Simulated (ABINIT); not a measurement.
# ZrSeS (P3m1) in ABINIT: notebook

The runs below take ZrSeS through relaxation of cell and atoms, with LDA, r2SCAN.

All numbers are computed with ABINIT 10.8.3 (patched build); they aren't measurements. Logs are shortened: lines on timing, memory, paths and dates and some standing lists are left out, and cuts for length are marked. The log counts tension as positive stress, the text compression.

## Step 1: The crystal as given

Symmetry: P3m1, No. 156, trigonal system. Conventional cell: a = 3.750 Å, b = 3.750 Å, c = 6.235 Å, α = 90.00°, β = 90.00°, γ = 120.00°. Around Zr (site symmetry 3m) lie 3 S at 2.57 Å and 3 Se at 2.70 Å. Around Se (site symmetry 3m) lie 3 Zr at 2.70 Å. S (site symmetry 3m) has 3 Zr at 2.57 Å as nearest neighbours.

The cell comes from a database or a generator and needn't be the stable form of this composition.

## Step 2: Relaxation of cell and atoms, LDA

Contents of run.abi:

```
pp_dirpath "./"
pseudos "Zr.LDA_PW-JTH.xml, Se.LDA_PW-JTH.xml, S.LDA_PW-JTH.xml"

acell 3.7500238339 3.7500238338 6.2348208942 Angstrom
rprim
     1.0000000000     0.0000000000     0.0000000000
    -0.5000000000     0.8660254038     0.0000000000
     0.0000000000     0.0000000000     1.0000000000
ntypat 3
znucl 40 34 16
natom 3
typat 1 2 3
xred
     0.0000000000     0.0000000000     0.0125095500
     0.6666666667     0.3333333333     0.7533784300
     0.3333333333     0.6666666667     0.2341120300
chkprim 0
chksymtnons 0
tolsym 1.0e-6

ecut 544.227725 eV
pawecutdg 40.0

kptopt 1
ngkpt 8 8 5
nshiftk 1
shiftk 0.0 0.0 0.0

ixc 7

nband 16
occopt 3
tsmear 0.05 eV

nstep 100
tolvrs 1.0e-9

iomode 3
prtwf 0
prtden 0
prteig 0
prtebands 0
enunit 1

ionmov 22
ntime 60
tolmxf 0.0001
optcell 2
dilatmx 1.08
ecutsm 0.5
```

Potentials or basis: JTH PAW LDA v2.0.

The run is started by

```
> abinit run.abi > log 2>&1
```

run.abo:

```text
.Version 10.8.3 of ABINIT
 Symmetries : space group P3 m 1 (#156); Bravais hP (primitive hexag.)
================================================================================
 Values of the parameters that define the memory need of the present run
     intxc =       0    ionmov =      22      iscf =      17    lmnmax =      18
     lnmax =       6     mgfft =      54  mpssoang =       3    mqgrid =    3623
     natom =       3  nloc_mem =       2    nspden =       1   nspinor =       1
    nsppol =       1      nsym =       6    n1xccc =       1    ntypat =       3
    occopt =       3   xclevel =       1
       mpw =        2780          nfft =       55296          nkpt =          40
 PAW method is used; the additional fine FFT grid is defined by:
   mgfftf=        75    nfftf =    151875
================================================================================
================================================================================

--------------------------------------------------------------------------------
------------- Echo of variables that govern the present computation ------------
--------------------------------------------------------------------------------
 -outvars: echo values of preprocessed input variables --------
            acell      7.0865180117E+00  7.0865180115E+00  1.1782103934E+01 Bohr
              amu      9.12240000E+01  7.89600000E+01  3.20660000E+01
          chkprim           0
      chksymtnons           0
          dilatmx      1.08000000E+00
             ecut      2.00000000E+01 Hartree
           ecutsm      5.00000000E-01 Hartree
           enunit           1
           ionmov          22
              ixc           7
         kptrlatt        8    0    0      0    8    0      0    0    5
          kptrlen      5.66921441E+01
            natom           3
            nband          16
            ngfft          32      32      54
          ngfftdg          45      45      75
             nkpt          40
            nstep         100
             nsym           6
            ntime          60
           ntypat           3
           occopt           3
          optcell           2
        pawecutdg      4.00000000E+01 Hartree
           prtden           0
        prtebands           0
           prteig           0
            prtwf           0
            rprim      1.0000000000E+00  0.0000000000E+00  0.0000000000E+00
                      -5.0000000000E-01  8.6602540380E-01  0.0000000000E+00
                       0.0000000000E+00  0.0000000000E+00  1.0000000000E+00
          spgroup         156
           tolmxf      1.00000000E-04
           tolsym      1.00000000E-06
           tolvrs      1.00000000E-09
           tsmear      1.83746611E-03 Hartree
            typat      1  2  3
           useylm           1
           xangst      0.0000000000E+00  0.0000000000E+00  7.7994803717E-02
                       1.8750119170E+00  1.0825386350E+00  4.6971795766E+00
                       3.3333225261E-11  2.1650772700E+00  1.4596465762E+00
            xcart      0.0000000000E+00  0.0000000000E+00  1.4738881827E-01
                       3.5432590059E+00  2.0457015408E+00  8.8763829640E+00
                       6.2990666636E-11  4.0914030816E+00  2.7583322697E+00
             xred      0.0000000000E+00  0.0000000000E+00  1.2509550000E-02
                       6.6666666667E-01  3.3333333333E-01  7.5337843000E-01
                       3.3333333333E-01  6.6666666667E-01  2.3411203000E-01
            znucl       40.00000   34.00000   16.00000

================================================================================

 chkinp: Checking input parameters for consistency.

================================================================================
== DATASET  1 ==================================================================

--- !DatasetInfo
iteration_state: {dtset: 1, }
dimensions: {natom: 3, nkpt: 40, mband: 16, nsppol: 1, nspinor: 1, nspden: 1, mpw: 2780, }
cutoff_energies: {ecut:  20.0, pawecutdg:  40.0, }
electrons: {nelect:   2.40000000E+01, charge:   0.00000000E+00, occopt:   3.00000000E+00, tsmear:   1.83746611E-03, }
meta: {optdriver: 0, ionmov: 22, optcell: 2, iscf: 17, paral_kgb: 0, }
...

 Exchange-correlation functional for the present dataset will be:
  LDA: Perdew-Wang 92 LSD fit to Ceperley-Alder data - ixc=7
  J.P.Perdew and Y.Wang, PRB 45, 13244 (1992)

 Real(R)+Recip(G) space primitive vectors, cartesian coordinates (Bohr,Bohr^-1):
[... 35 lines left out ...]
 basis_size (lnmax)=  4 (lmn_size=  8), orbitals=   0   0   1   1
 Spheres core radius: rc_sph= 1.90380259
 Shapefunction is SIN type: shapef(r)=[sin(pi*r/rshp)/(pi*r/rshp)]**2
 Radius for shape functions =  1.40128485
 Compensation charge density is not taken into account in XC energy/potential

   1.17636930E+03                                ecore*ucvol(ha*bohr**3)
--------------------------------------------------------------------------------

================================================================================

=== [ionmov=22] Limited-memory Broyden-Fletcher-Goldfarb-Shanno method
================================================================================

--- Iteration: ( 1/60) Internal Cycle: (1/1)
--------------------------------------------------------------------------------

---SELF-CONSISTENT-FIELD CONVERGENCE--------------------------------------------
[... 1279 lines left out ...]
 Difference of energy with previous step (new-old):
           Absolute (Ha)=-5.28713E-07
           Relative     =-7.78853E-09

 At Broyd/MD step  12, gradients are converged :
  max grad (force/stress) = 5.4255E-05 < tolmxf= 1.0000E-04 ha/bohr (free atoms)

================================================================================

 ----iterations are completed or convergence reached----

 Mean square residual over all n,k,spin=   13.454E-13; max=  27.529E-11
 reduced coordinates (array xred) for    3 atoms
       0.000000000000     -0.000000000000      0.013287487542
       0.666666666667      0.333333333333      0.733028641528
       0.333333333333      0.666666666667      0.253683880930
 rms dE/dt=  2.4609E-04; max dE/dt=  5.2095E-04; dE/dt below (all hartree)
    1      -0.000000000000      0.000000000000     -0.000509268703
    2      -0.000000000000      0.000000000000      0.000520951663
    3       0.000000000000      0.000000000000      0.000119551044

 cartesian coordinates (angstrom) at end:
    1      0.00000000000000    -0.00000000000000     0.07721952899692
    2      1.82370398230045     1.05291598508484     4.25995706573993
    3      0.00000000003242     2.10583197016968     1.47427041702215

 cartesian forces (hartree/bohr) at end:
    1      0.00000000000000    -0.00000000000000     0.00005035614633
    2     -0.00000000000000     0.00000000000000    -0.00004345338924
    3     -0.00000000000000     0.00000000000000    -0.00000690275708
 frms,max,avg= 2.2289974E-05 5.0356146E-05   0.000E+00  0.000E+00 -3.983E-06 h/b

 cartesian forces (eV/Angstrom) at end:
    1      0.00000000000000    -0.00000000000000     0.00258941715600
    2     -0.00000000000000     0.00000000000000    -0.00223446311530
    3     -0.00000000000000     0.00000000000000    -0.00035495404070
 frms,max,avg= 1.1461966E-03 2.5894172E-03   0.000E+00  0.000E+00 -2.048E-04 e/A
 length scales=  6.892602122489  6.892602122398 10.982043137629 bohr
              =  3.647407964568  3.647407964520  5.811446953645 angstroms
 Fermi (or HOMO) energy (eV) =   5.35012   Average Vxc (eV)= -10.49050
 Eigenvalues (   eV  ) for nkpt=  40  k points:
 kpt#   1, nband= 16, wtk=  0.00313, kpt=  0.0000  0.0000  0.0000 (reduced coord)
 -43.89065  -22.03634  -21.88051  -21.88051   -8.25499   -6.62181    0.00476    2.13142
   2.13142    5.20338    5.21264    5.21264    6.32970    6.32970    6.87369    9.61022
 prteigrs : prtvol=0 or 1, do not print more k-points.

--- !EnergyTerms
iteration_state     : {dtset: 1, itime: 12, icycle: 1, }
comment             : Components of total free energy in Hartree
kinetic             :  1.99220112692462E+01
hartree             :  1.56106901684570E+01
xc                  : -1.66917833414870E+01
Ewald energy        : -4.99479990059219E+01
psp_core            :  2.60353538716261E+00
local_psp           : -5.55961732217756E+01
PAW spherical_terms :  1.62161982431440E+01
internal            : -6.78835205011748E+01
'-kT*entropy'       : -2.73899452318720E-05
total_energy        : -6.78835478911200E+01
total_energy_eV     : -1.84720544141282E+03
...

--- !EnergyTermsDC
iteration_state     : {dtset: 1, itime: 12, icycle: 1, }
comment             : '"Double-counting" decomposition of free energy'
band_energy         : -8.03377577647524E+00
Ewald energy        : -4.99479990059219E+01
psp_core            :  2.60353538716261E+00
xc_dc               : -1.72431086195156E+01
PAW spherical_terms :  4.73782014802394E+00
internal            : -6.78835278667262E+01
'-kT*entropy'       : -2.73899452318720E-05
total_energy_dc     : -6.78835552566714E+01
total_energy_dc_eV  : -1.84720564183968E+03
...

--- !EnergyTermsWithPAWCore
iteration_state     : {dtset: 1, itime: 12, icycle: 1, }
comment             : 'Components of total free energy, including PAW core contributions'
Total energy        : -6.42000255585458E+03
Total energy DC     : -6.42000256322013E+03
Total energy (eV)   : -1.74697169247544E+05
Total energy DC (eV): -1.74697169447971E+05
...

 rms coord change=  9.4150E-03   atom, delta coord (reduced):
     1        0.000000000000     -0.000000000000      0.000777937542
     2        0.000000000000      0.000000000000     -0.020349788472
     3        0.000000000000      0.000000000000      0.019571850930

 Cartesian components of stress tensor (hartree/bohr^3)
  sigma(1 1)=  1.80343083E-07  sigma(3 2)=  0.00000000E+00
  sigma(2 2)=  1.80343184E-07  sigma(3 1)=  0.00000000E+00
  sigma(3 3)= -5.42550362E-07  sigma(2 1)= -8.87153317E-14

-Cartesian components of stress tensor (GPa)         [Pressure=  1.7835E-03 GPa]
- sigma(1 1)=  5.30587670E-03  sigma(3 2)=  0.00000000E+00
- sigma(2 2)=  5.30587964E-03  sigma(3 1)=  0.00000000E+00
- sigma(3 3)= -1.59623827E-02  sigma(2 1)= -2.61009517E-09

== END DATASET(S) ==============================================================
================================================================================

 -outvars: echo values of variables after computation  --------
            acell      6.8926021225E+00  6.8926021224E+00  1.0982043138E+01 Bohr
           etotal     -6.7883555257E+01
            fcart      1.3021909458E-29 -2.2554608794E-29  5.0356146326E-05
                      -5.2901507175E-30  9.1628098225E-30 -4.3453389244E-05
                      -7.7317587409E-30  1.3391798971E-29 -6.9027570823E-06
            rprim      1.0000000000E+00  0.0000000000E+00  0.0000000000E+00
                      -4.9999999999E-01  8.6602540379E-01  0.0000000000E+00
                       0.0000000000E+00  0.0000000000E+00  1.0000000000E+00
           strten      1.8034308329E-07  1.8034318353E-07 -5.4255036186E-07
                       0.0000000000E+00  0.0000000000E+00 -8.8715331734E-14
           xangst      3.5942714343E-27 -4.7694159775E-27  7.7219528997E-02
                       1.8237039823E+00  1.0529159851E+00  4.2599570657E+00
                       3.2421106493E-11  2.1058319702E+00  1.4742704170E+00
             xred      2.3047814887E-28 -1.5099071040E-27  1.3287487542E-02
                       6.6666666667E-01  3.3333333333E-01  7.3302864153E-01
                       3.3333333333E-01  6.6666666667E-01  2.5368388093E-01
 Calculation completed.
```

Wall time 5 min (1 thread of AMD EPYC 9R45 (Zen 5), shared host); peak memory 0.17 GiB.

What came out:

- Free energy: -1847.2056 eV
- Relaxed volume: 22.32 Å³/atom
- Relaxed cell: a = 3.647 Å, b = 3.647 Å, c = 5.811 Å, α = 90.00°, β = 90.00°, γ = 120.00°
- Space group after relaxing (to 0.05 Å): P3m1 (No. 156)
- Energy gained by relaxing: 31.8 meV/atom
- Ionic steps: 12
- Pressure after relaxing: 0.0 GPa
- Band gap on the k mesh: 0.31 eV, indirect (least direct gap 1.12 eV)
- Valence electrons inside the program's atomic spheres: Zr 8.98; Se 4.03; S 3.60

Forces on the atoms (eV/Å):
```
Zr   0.000  0.000  0.003
Se   0.000  0.000 -0.002
S    0.000  0.000  0.000
```

Step by step:
```tsv
step	energy change (eV)	largest force (eV/Å)	pressure (GPa)	volume (Å³)
1	0.0000	0.3364	-4.43	75.93
2	-0.0268	0.1604	-3.25	74.91
3	-0.0676	0.2458	0.03	71.26
4	-0.0741	0.2075	0.20	70.06
5	-0.0775	0.0574	-0.06	69.09
6	-0.0790	0.0264	-0.19	69.29
7	-0.0852	0.0951	-0.41	69.19
8	-0.0926	0.1504	-0.33	68.05
9	-0.0947	0.0964	0.32	66.73
10	-0.0948	0.0816	-0.19	67.15
11	-0.0953	0.0096	0.01	66.99
12	-0.0953	0.0026	0.00	66.96
```

Final structure:
```xyz
3
Lattice="3.6474 0.0000 0.0000 -1.8237 3.1587 0.0000 0.0000 0.0000 5.8114" Properties=species:S:1:pos:R:3 pbc="T T T"
Zr    0.0000    0.0000    0.0772
Se    1.8237    1.0529    4.2600
S     0.0000    2.1058    1.4743
```

Levels at points of the mesh, in eV from the valence-band top:
```tsv
k point	band 9	band 10	band 11	band 12	band 13	band 14	band 15	band 16
(0.00, 0.00, 0.00)	-3.08	-0.01	0.00	0.00	1.12	1.12	1.66	4.40
(0.50, 0.00, 0.00)	-2.97	-2.83	-2.37	-1.39	0.49	2.89	3.27	5.18
```

Caveat: an odd mesh through Γ misses points on the zone boundary, where band edges often lie. LDA gaps usually lie below the measured ones, often by a third to a half.

## Step 3: Relaxation of cell and atoms, r2SCAN

run.abi: that of step 2 with these lines changed.

```diff
@@ -1,3 +1,3 @@
 pp_dirpath "./"
-pseudos "Zr.LDA_PW-JTH.xml, Se.LDA_PW-JTH.xml, S.LDA_PW-JTH.xml"
+pseudos "Zr.GGA_PBE-JTH.xml, Se.GGA_PBE-JTH.xml, S.GGA_PBE-JTH.xml"
 
@@ -20,7 +20,7 @@
 
-ecut 544.227725 eV
-pawecutdg 40.0
+ecut 24.0
+pawecutdg 46.0
 
 kptopt 1
-ngkpt 8 8 5
+ngkpt 7 7 4
 nshiftk 1
@@ -28,3 +28,5 @@
 
-ixc 7
+ixc -497498
+usekden 1
+pawxcdev 0
 
@@ -32,6 +34,6 @@
 occopt 3
-tsmear 0.05 eV
+tsmear 0.00183747
 
 nstep 100
-tolvrs 1.0e-9
+tolvrs 1.0e-7
 
@@ -42,3 +44,3 @@
 prtebands 0
-enunit 1
+prtvol 2
 
@@ -46,3 +48,3 @@
 ntime 60
-tolmxf 0.0001
+tolmxf 0.0005
 optcell 2
```

Potentials or basis: JTH PAW PBE v2.0.

The run is started by

```
> mpirun --bind-to none -np 4 abinit run.abi > log 2>&1
```

It took 2 min on 4 MPI ranks of Arm Neoverse V1, shared host; peak memory 0.76 GiB.

Results (log left out):

```
Free energy                                           : -1137.6983 eV
Relaxed volume                                        : 25.28 Å³/atom
Relaxed cell                                          : a = 3.749 Å, b = 3.749 Å, c = 6.232 Å, α = 90.00°, β = 90.00°, γ = 120.00°
Space group after relaxing (to 0.05 Å)                : P3m1 (No. 156)
Energy gained by relaxing                             : 0.0 meV/atom
Ionic steps                                           : 3
Pressure after relaxing                               : 0.1 GPa
Largest force after relaxing                          : 0.006 eV/Å
Band gap on the k mesh                                : 1.05 eV, indirect (least direct gap 1.59 eV)
Valence electrons inside the program's atomic spheres : Zr 8.87; Se 4.03; S 3.61
```

Forces on the atoms (eV/Å):
```
Zr   0.000  0.000 -0.003
Se   0.000  0.000  0.006
S    0.000  0.000 -0.003
```

Final structure:
```yaml
crystal:
  lattice:
    - [3.74889, 0.00000, 0.00000]
    - [-1.87445, 3.24664, 0.00000]
    - [0.00000, 0.00000, 6.23188]
  atoms:
    - { symbol: Zr, position: [0.00000, 0.00000, 0.01243] }
    - { symbol: Se, position: [0.66667, 0.33333, 0.75372] }
    - { symbol: S, position: [0.33333, 0.66667, 0.23385] }
```

Levels at points of the mesh, in eV from the valence-band top:
```csv
k point,band 8,band 9,band 10,band 11,band 12,band 13,band 14,band 15,band 16
"(0.00, 0.00, 0.00)",-3.00,-3.00,-0.20,0.00,0.00,1.59,1.59,2.35,4.96
"(0.00, 0.00, 0.50)",-2.97,-2.97,-1.80,-0.10,-0.10,1.57,1.57,2.71,5.24
```

Caveat: totals of a meta-GGA on PAW files have another zero than those of a GGA; the PAW data sets were made with another functional, which shifts forces and pressure a little; an odd mesh through Γ misses points on the zone boundary, where band edges often lie. r2SCAN opens gaps a little over a GGA but as a rule still falls short of measured ones.
